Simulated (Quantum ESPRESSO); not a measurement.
Write the native input for Quantum ESPRESSO 7.5 that does the following.

```yaml
Task: band structure
Functional: AM05
Potentials_or_basis: PseudoDojo 0.4.1 SR PBE standard
Cutoff: 1143 eV
Density_cutoff: 4572 eV
k_mesh: 9 × 9 × 5
Occupations: fermi-dirac, width 0.05 eV
Spin: no spin polarisation
Mixing_beta: 0.5
Most_SCF_iterations: 120
SCF_threshold: 6e-10 Ry
```

The system is TiS2.

```xyz
3
Lattice="3.4120 0.0000 0.0000 -1.7060 2.9549 0.0000 0.0000 0.0000 5.6950" Properties=species:S:1:pos:R:3 pbc="T T T"
Ti    0.0000    0.0000    0.0000
S     1.7060    0.9850    4.2713
S     0.0000    1.9699    1.4238
```

These files were run (other wordings do the same):

pw.in

```
&CONTROL
  calculation = 'scf'
  prefix = 'pwscf'
  outdir = './tmp'
  pseudo_dir = './pseudo'
  tprnfor = .true.
  tstress = .true.
  disk_io = 'low'
/
&SYSTEM
  ibrav = 0
  A = 3.412
  nat = 3
  ntyp = 2
  ecutwfc = 84
  nbnd = 19
  input_dft = 'XC-000I-000I-120L-135L-000I-000I'
  occupations = 'smearing'
  smearing = 'fd'
  degauss = 0.00367493
/
&ELECTRONS
  conv_thr = 6d-10
  electron_maxstep = 120
  mixing_beta = 0.5
/
ATOMIC_SPECIES
Ti    47.8670 Ti.upf
S     32.0600 S.upf
CELL_PARAMETERS alat
   1.0000000000    0.0000000000    0.0000000000
  -0.5000000000    0.8660254038    0.0000000000
   0.0000000000    0.0000000000    1.6691090270
ATOMIC_POSITIONS alat
Ti     0.0000000000    0.0000000000    0.0000000000
S      0.5000000000    0.2886751346    1.2518317702
S     -0.0000000001    0.5773502692    0.4172772567
K_POINTS automatic
9 9 5 0 0 0
```

bands.in

```
&CONTROL
  calculation = 'bands'
  prefix = 'pwscf'
  outdir = './tmp'
  pseudo_dir = './pseudo'
  disk_io = 'low'
  verbosity = 'high'
/
&SYSTEM
  ibrav = 0
  A = 3.412
  nat = 3
  ntyp = 2
  ecutwfc = 84
  nbnd = 19
  input_dft = 'XC-000I-000I-120L-135L-000I-000I'
  occupations = 'smearing'
  smearing = 'fd'
  degauss = 0.00367493
/
&ELECTRONS
  conv_thr = 1d-08
  electron_maxstep = 120
  mixing_beta = 0.5
  diago_full_acc = .true.
/
ATOMIC_SPECIES
Ti    47.8670 Ti.upf
S     32.0600 S.upf
CELL_PARAMETERS alat
   1.0000000000    0.0000000000    0.0000000000
  -0.5000000000    0.8660254038    0.0000000000
   0.0000000000    0.0000000000    1.6691090270
ATOMIC_POSITIONS alat
Ti     0.0000000000    0.0000000000    0.0000000000
S      0.5000000000    0.2886751346    1.2518317702
S     -0.0000000001    0.5773502692    0.4172772567
K_POINTS crystal
60
 0.0000000000  0.0000000000  0.0000000000 1
 0.0625000000  0.0000000000  0.0000000000 1
 0.1250000000  0.0000000000  0.0000000000 1
 0.1875000000  0.0000000000  0.0000000000 1
 0.2500000000  0.0000000000  0.0000000000 1
 0.3125000000  0.0000000000  0.0000000000 1
 0.3750000000  0.0000000000  0.0000000000 1
 0.4375000000  0.0000000000  0.0000000000 1
 0.5000000000  0.0000000000  0.0000000000 1
 0.4583333333  0.0833333333  0.0000000000 1
 0.4166666667  0.1666666667  0.0000000000 1
 0.3750000000  0.2500000000  0.0000000000 1
 0.3333333333  0.3333333333  0.0000000000 1
 0.2962962963  0.2962962963  0.0000000000 1
 0.2592592593  0.2592592593  0.0000000000 1
 0.2222222222  0.2222222222  0.0000000000 1
 0.1851851852  0.1851851852  0.0000000000 1
 0.1481481481  0.1481481481  0.0000000000 1
 0.1111111111  0.1111111111  0.0000000000 1
 0.0740740741  0.0740740741  0.0000000000 1
 0.0370370370  0.0370370370  0.0000000000 1
 0.0000000000  0.0000000000  0.0000000000 1
 0.0000000000  0.0000000000  0.1250000000 1
 0.0000000000  0.0000000000  0.2500000000 1
 0.0000000000  0.0000000000  0.3750000000 1
 0.0000000000  0.0000000000  0.5000000000 1
 0.0625000000  0.0000000000  0.5000000000 1
 0.1250000000  0.0000000000  0.5000000000 1
 0.1875000000  0.0000000000  0.5000000000 1
 0.2500000000  0.0000000000  0.5000000000 1
 0.3125000000  0.0000000000  0.5000000000 1
 0.3750000000  0.0000000000  0.5000000000 1
 0.4375000000  0.0000000000  0.5000000000 1
 0.5000000000  0.0000000000  0.5000000000 1
 0.4666666667  0.0666666667  0.5000000000 1
 0.4333333333  0.1333333333  0.5000000000 1
 0.4000000000  0.2000000000  0.5000000000 1
 0.3666666667  0.2666666667  0.5000000000 1
 0.3333333333  0.3333333333  0.5000000000 1
 0.3030303030  0.3030303030  0.5000000000 1
 0.2727272727  0.2727272727  0.5000000000 1
 0.2424242424  0.2424242424  0.5000000000 1
 0.2121212121  0.2121212121  0.5000000000 1
 0.1818181818  0.1818181818  0.5000000000 1
 0.1515151515  0.1515151515  0.5000000000 1
 0.1212121212  0.1212121212  0.5000000000 1
 0.0909090909  0.0909090909  0.5000000000 1
 0.0606060606  0.0606060606  0.5000000000 1
 0.0303030303  0.0303030303  0.5000000000 1
 0.0000000000  0.0000000000  0.5000000000 1
 0.5000000000  0.0000000000  0.5000000000 1
 0.5000000000  0.0000000000  0.3750000000 1
 0.5000000000  0.0000000000  0.2500000000 1
 0.5000000000  0.0000000000  0.1250000000 1
 0.5000000000  0.0000000000  0.0000000000 1
 0.3333333333  0.3333333333  0.0000000000 1
 0.3333333333  0.3333333333  0.1250000000 1
 0.3333333333  0.3333333333  0.2500000000 1
 0.3333333333  0.3333333333  0.3750000000 1
 0.3333333333  0.3333333333  0.5000000000 1
```

Potentials or basis: PseudoDojo 0.4.1 SR PBE standard.

Launch:

```bash
$ OMP_NUM_THREADS=1 pw.x -in pw.in > pw.out
$ OMP_NUM_THREADS=1 pw.x -in bands.in > bands.out
```

It gave:

```
Pressure               : -3.1 GPa
Largest force          : 0.340 eV/Å
Band gap on the k mesh : none (metal or under the smearing width)
```

Caveat: the potentials were made for another functional, which shifts forces and pressure.

Run time: 2.3 min on 1 thread of Arm Neoverse V1 (shared host), peak memory 0.14 GiB.
